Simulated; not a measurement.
# O interstitial in C

Theory: DFT PBE+D3(BJ), scalar-relativistic, plane waves, PAW. Run with 420 eV cutoff, 4×4×4 k-mesh, shifted by half a step, Gaussian smearing of 0.01 eV, no spin polarisation.

Host crystal, relaxed:

```xyz
2
Lattice="2.1347 -1.2325 -0.0108 2.1347 1.2325 -0.0108 -1.4016 0.0000 3.3811" Properties=species:S:1:pos:R:3 pbc="T T T"
C     3.5578    0.0000   -0.0176
C    -0.6901    0.0000    3.3771
```

Supercell of 8 atoms, rows in host cell vectors: -1 1 1; 1 -1 1; 1 1 1. Atoms relax at the host's cell, keeping the symmetry that the supercell leaves at the site. The cell is small, so energies carry finite-size errors of tenths of an eV. The host is a metal.

Defect: O interstitial, charge 0.

Command:

```bash
dft run input.yaml --threads 4 --pin off --max-ram 10240MiB --backend cpu --events-out ev --progress --plain --runs-dir out
```

The input:

```yaml
crystal:
  lattice:
    - [-1.4016068388, 2.4649234227, 3.3810743196]
    - [-1.4016068388, -2.4649234227, 3.3810743196]
    - [2.867743478, 0.0, 3.3594911955]
  atoms:
    - { symbol: C, position: [0.5833712632, 0.5833712632, 0.833371533] }
    - { symbol: C, position: [0.0833712632, 0.0833712632, 0.833371533] }
    - { symbol: C, position: [0.0833712632, 0.5833712632, 0.333371533] }
    - { symbol: C, position: [0.5833712632, 0.0833712632, 0.333371533] }
    - { symbol: C, position: [0.4166287368, 0.4166287368, 0.166628467] }
    - { symbol: C, position: [0.9166287368, 0.9166287368, 0.166628467] }
    - { symbol: C, position: [0.9166287368, 0.4166287368, 0.666628467] }
    - { symbol: C, position: [0.4166287368, 0.9166287368, 0.666628467] }
    - { symbol: O, position: [0.15625, 0.0729166667, 0.3333333333] }
  host:
    lattice:
      - [2.1346751584, -1.2324617114, -0.010791562]
      - [2.1346751584, 1.2324617114, -0.010791562]
      - [-1.4016068388, 0.0, 3.3810743196]
    atoms:
      - { symbol: C, position: [0.833371533, 0.833371533, 0.0001140594] }
      - { symbol: C, position: [0.166628467, 0.166628467, 0.9998859406] }
basis:
  ecutwfc: 420
  xc_grid: 2
kpoints:
  mp_grid: { grid: [4, 4, 4], shift: [0.5, 0.5, 0.5] }
hamiltonian:
  xc: pbe
  dispersion: d3bj
scf:
  occupations: { method: gaussian, width: 0.01 }
output:
  forces: true
  stress: false
  eigenvalues: true
  charged_corrections: { defect_position: [0.15625, 0.07291667, 0.33333333] }
relax:
  adjacent_minimum: "off"
  f_tol: 0.025
  max_steps: 45
```

From the output:

```
Warning: RAYON_NUM_THREADS=4 ignored (pool sized by the plan → 4); use --threads N
Crystal: 9 atoms, lattice volume = 71.013 Å³
Basis set: ecut = 420 eV, 1389 PW (Γ), exchange–correlation on 60×60×60 points (8 copies of the dense FFT grid, shifted against one another)
Bands: 28, of which v1, the nominal top of the filled ones, is band 19 counted from 1 (18 counted from 0)
Symmetry: 1 space group operations
Space group: P1 (ITA 1), of the structure as read, at distance tolerance 4.1e-5 Å
k-points: 32 of 64 (time reversal used)
relax step   1: F+E_penalty+E_count = -2568.88152575 eV  Δ(F+E_penalty+E_count) = +0.000e0 eV  max|allowed force component| = 5.915e0 eV/Å  Δτ_max = 0.0000 Å
relax step   2: F+E_penalty+E_count = -2569.85749229 eV  Δ(F+E_penalty+E_count) = -9.760e-1 eV  max|allowed force component| = 3.141e0 eV/Å  Δτ_max = 0.1958 Å
relax step   3: F+E_penalty+E_count = -2570.31237768 eV  Δ(F+E_penalty+E_count) = -4.549e-1 eV  max|allowed force component| = 1.440e0 eV/Å  Δτ_max = 0.1951 Å
relax step   4: F+E_penalty+E_count = -2570.50518111 eV  Δ(F+E_penalty+E_count) = -1.928e-1 eV  max|allowed force component| = 1.163e0 eV/Å  Δτ_max = 0.0906 Å
relax step   5: F+E_penalty+E_count = -2570.49882262 eV  Δ(F+E_penalty+E_count) = +6.358e-3 eV  max|allowed force component| = 4.331e0 eV/Å  Δτ_max = 0.1544 Å
relax step   6: F+E_penalty+E_count = -2570.65899700 eV  Δ(F+E_penalty+E_count) = -1.538e-1 eV  max|allowed force component| = 7.631e-1 eV/Å  Δτ_max = 0.0745 Å
relax step   7: F+E_penalty+E_count = -2570.76851599 eV  Δ(F+E_penalty+E_count) = -1.095e-1 eV  max|allowed force component| = 7.460e-1 eV/Å  Δτ_max = 0.1000 Å
relax step   8: F+E_penalty+E_count = -2570.90516525 eV  Δ(F+E_penalty+E_count) = -1.366e-1 eV  max|allowed force component| = 7.704e-1 eV/Å  Δτ_max = 0.1500 Å
relax step   9: F+E_penalty+E_count = -2571.08427749 eV  Δ(F+E_penalty+E_count) = -1.791e-1 eV  max|allowed force component| = 1.585e0 eV/Å  Δτ_max = 0.2000 Å
relax step  10: F+E_penalty+E_count = -2571.29856276 eV  Δ(F+E_penalty+E_count) = -2.143e-1 eV  max|allowed force component| = 1.518e0 eV/Å  Δτ_max = 0.1948 Å
relax step  11: F+E_penalty+E_count = -2571.55777377 eV  Δ(F+E_penalty+E_count) = -2.592e-1 eV  max|allowed force component| = 4.116e-1 eV/Å  Δτ_max = 0.1728 Å
relax step  12: F+E_penalty+E_count = -2571.57201298 eV  Δ(F+E_penalty+E_count) = -1.424e-2 eV  max|allowed force component| = 2.271e-1 eV/Å  Δτ_max = 0.0221 Å
relax step  13: F+E_penalty+E_count = -2571.57353814 eV  Δ(F+E_penalty+E_count) = -1.525e-3 eV  max|allowed force component| = 2.859e-2 eV/Å  Δτ_max = 0.0065 Å
relax step  14: F+E_penalty+E_count = -2571.57363709 eV  Δ(F+E_penalty+E_count) = -9.895e-5 eV  max|allowed force component| = 1.820e-2 eV/Å  Δτ_max = 0.0042 Å
SCF converged after 6 iterations
Free energy (F): -2571.573637 eV
E sigma→0 (E₀):  -2571.573637 eV
Fermi energy:    8.145427 eV
```

The relaxation gained 2.69 eV in 14 steps. The run took 12 s on 4 threads of AMD EPYC 9R45 96-Core Processor (Zen 5), on a shared host, peak memory 0.43 GiB.